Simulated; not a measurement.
(110) slab cut from the bulk of Ta2Si, I4/mcm (No. 140); the slab's formula is Ta5Si3:

```yaml
crystal:
  lattice:
    - [5.06285, 0.00000, 0.00000]
    - [-2.51173, 4.39587, 0.00000]
    - [0.00000, 0.00000, 25.27606]
  atoms:
    - { symbol: Ta, position: [0.25000, 0.75000, 0.29672] }
    - { symbol: Si, position: [0.25000, 0.25000, 0.32676] }
    - { symbol: Si, position: [0.75000, 0.75000, 0.32676] }
    - { symbol: Ta, position: [0.75000, 0.25000, 0.35679] }
    - { symbol: Ta, position: [0.08668, 0.91332, 0.41338] }
    - { symbol: Ta, position: [0.41332, 0.58668, 0.41338] }
    - { symbol: Ta, position: [0.75000, 0.25000, 0.46997] }
    - { symbol: Si, position: [0.75000, 0.75000, 0.50000] }
    - { symbol: Si, position: [0.25000, 0.25000, 0.50000] }
    - { symbol: Ta, position: [0.25000, 0.75000, 0.53003] }
    - { symbol: Ta, position: [0.58668, 0.41332, 0.58662] }
    - { symbol: Ta, position: [0.91332, 0.08668, 0.58662] }
    - { symbol: Ta, position: [0.25000, 0.75000, 0.64321] }
    - { symbol: Si, position: [0.25000, 0.25000, 0.67324] }
    - { symbol: Si, position: [0.75000, 0.75000, 0.67324] }
    - { symbol: Ta, position: [0.75000, 0.25000, 0.70328] }
```

Method: DFT PBE, scalar-relativistic, plane waves, PAW. Settings: cutoff 420 eV, Γ-centred mesh 8×8×1 on the computed 16-atom cell, Gaussian smearing of 0.10 eV; no spin polarisation. A dipole correction removes the field between periodic images along c.

(1) What forces act on the atoms?

Spin–orbit coupling is left out, which can shift energies with elements as heavy as these.

Answers

(1)
| atom | Fx (eV/Å) | Fy (eV/Å) | Fz (eV/Å) |
| --- | --- | --- | --- |
| Ta1 | 0.000 | 0.000 | 2.287 |
| Si2 | 0.000 | 0.000 | -1.120 |
| Si3 | 0.000 | 0.000 | -1.120 |
| Ta4 | 0.000 | 0.000 | 0.138 |
| Ta5 | 0.023 | -0.013 | 0.000 |
| Ta6 | -0.023 | 0.013 | 0.000 |
| Ta7 | 0.000 | 0.000 | -0.451 |
| Si8 | 0.000 | 0.000 | 0.000 |
| Si9 | 0.000 | 0.000 | 0.000 |
| Ta10 | 0.000 | 0.000 | 0.451 |
| Ta11 | 0.023 | -0.013 | 0.000 |
| Ta12 | -0.023 | 0.013 | 0.000 |
| Ta13 | 0.000 | 0.000 | -0.138 |
| Si14 | 0.000 | 0.000 | 1.120 |
| Si15 | 0.000 | 0.000 | 1.120 |
| Ta16 | 0.000 | 0.000 | -2.287 |

Cost: 1 run of about 4.4 core-minutes, on Intel Xeon Processor @ 2.50GHz (Skylake/Cascade Lake) (shared hosts).